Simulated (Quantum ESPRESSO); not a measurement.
VO2:

```xyz
3
Lattice="2.5121 -1.5336 0.0000 2.5121 1.5336 0.0000 -1.5529 0.0000 4.8032" Properties=species:S:1:pos:R:3 pbc="T T T"
V     0.0000    0.0000    0.0000
O     0.0740    0.0000    3.8374
O     3.3972    0.0000    0.9658
```

The cell comes from a database or a generator and needn't be the stable form of this composition.

* Program: Quantum ESPRESSO 7.5
* Task: single point
* Functional: PBE
* Potentials or basis: SSSP 1.3 efficiency PBE
* Cutoff: 748 eV
* Density cutoff: 5987 eV
* k mesh: 10 × 10 × 6
* Occupations: fermi-dirac, width 0.05 eV
* Spin: collinear spin, ferromagnetic start
* Starting moments: [2.0, 0.0, 0.0] μB

On this cell: pressure -7.6 GPa; largest force 0.520 eV/Å; net moment 1.00 μB per cell; site moments V +0.83; O -0.04 μB; band gap on the k mesh none (metal or under the smearing width).

The same run follows on a disturbed copy (atoms moved at random, drawn with an rms of 0.05 Å):

```
CELL_PARAMETERS angstrom
2.51207 -1.53360 0.00000
2.51207 1.53360 0.00000
-1.55291 0.00000 4.80323
ATOMIC_POSITIONS crystal
V 0.98061 0.00650 0.00618
O 0.25115 0.26963 0.79480
O 0.74762 0.73799 0.19751
```

Task: What does the disturbed cell give?

Result: The energy (extrapolated to zero smearing) moves by +10.9 meV/atom; pressure -6.5 GPa; largest force 1.121 eV/Å; net moment 1.00 μB per cell; site moments V +0.79; O -0.04, -0.05 μB; band gap on the k mesh none (metal or under the smearing width).

Forces on the atoms (eV/Å):
```
V    0.060  0.150 -1.109
O    0.433 -0.230  0.929
O   -0.493  0.080  0.181
```

Stress tensor (GPa, compression positive):
```
 -5.45  -0.03  -3.79
 -0.03 -11.29   1.31
 -3.79   1.31  -2.70
```

Caveats: semilocal functionals often make such compounds metallic where correlation or magnetic order opens a gap, which also shifts bond lengths.

Of two timed runs behind this (PBE single point; inputs of 3 atoms), the shorter needed 4.3 min of wall time and the longer 7.8 min, on 2 MPI ranks of Arm Neoverse N1. Launch command of the longer: `OMP_NUM_THREADS=1 mpirun -n 2 pw.x -nk 2 -in pw.in > pw.out`. The hosts were shared with other jobs.
